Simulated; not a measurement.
Crystal: Te2Pd (Merenskyite).

```xyz
3
Lattice="4.0365 0.0000 0.0000 -2.0183 3.4957 0.0000 0.0000 0.0000 5.1262" Properties=species:S:1:pos:R:3 pbc="T T T"
Te    2.0183    1.1652    3.8446
Te    0.0000    2.3305    1.2815
Pd    0.0000    0.0000    0.0000
```

```yaml
Program: an electronic-structure code
Task: relaxation of cell and atoms
Functional: BLYP
Dispersion: D3(BJ)
Potentials_or_basis: built-in PAW
Cutoff: "420 eV (not typed: the program's choice for these potentials)"
k_mesh: 8 × 8 × 5
Occupations: fermi-dirac, width 0.05 eV
Spin: no spin polarisation
```

At the start: volume 24.11 Å³/atom.

**Question.** How do energy, volume and symmetry change on relaxing?

**Answer.** It ends after 6 steps and the volume is 24.17 Å³/atom (+0.3 %); space group P-3m1 (No. 164, to 0.05 Å).

The path:
```csv
step,energy change (eV),largest force (eV/Å),volume (Å³)
1,0.0000,1.3464,72.33
2,-0.1274,0.5949,73.74
3,-0.1731,0.0676,73.05
4,-0.1746,0.0146,72.62
5,-0.1747,0.0019,72.52
6,-0.1747,0.0019,72.52
```

Final structure:
```yaml
crystal:
  lattice:
    - [4.05707, 0.00000, 0.00000]
    - [-2.02854, 3.51353, 0.00000]
    - [0.00000, 0.00000, 5.08746]
  atoms:
    - { symbol: Te, position: [0.66667, 0.33333, 0.72410] }
    - { symbol: Te, position: [0.33333, 0.66667, 0.27590] }
    - { symbol: Pd, position: [0.00000, 0.00000, 0.00000] }
```

Caveat: the plane-wave basis is chosen anew once the cell has moved, so the energies of steps on either side of that aren't comparable; the PAW data sets come from PBE, with cores solved anew for the run's functional, which leaves a small shift of forces and pressure.

The BLYP+D3(BJ) cell relaxation behind this (3 atoms in its input) needed 55 s on 2 threads of Intel Xeon at 2.5 GHz (Skylake/Cascade Lake), with a peak memory of 0.43 GiB. Command: `dft run input.yaml --threads 2 --pin off --max-ram 5632MiB --backend cpu --events-out ev --progress --plain --runs-dir out`. The host was shared, and the program was a development build.
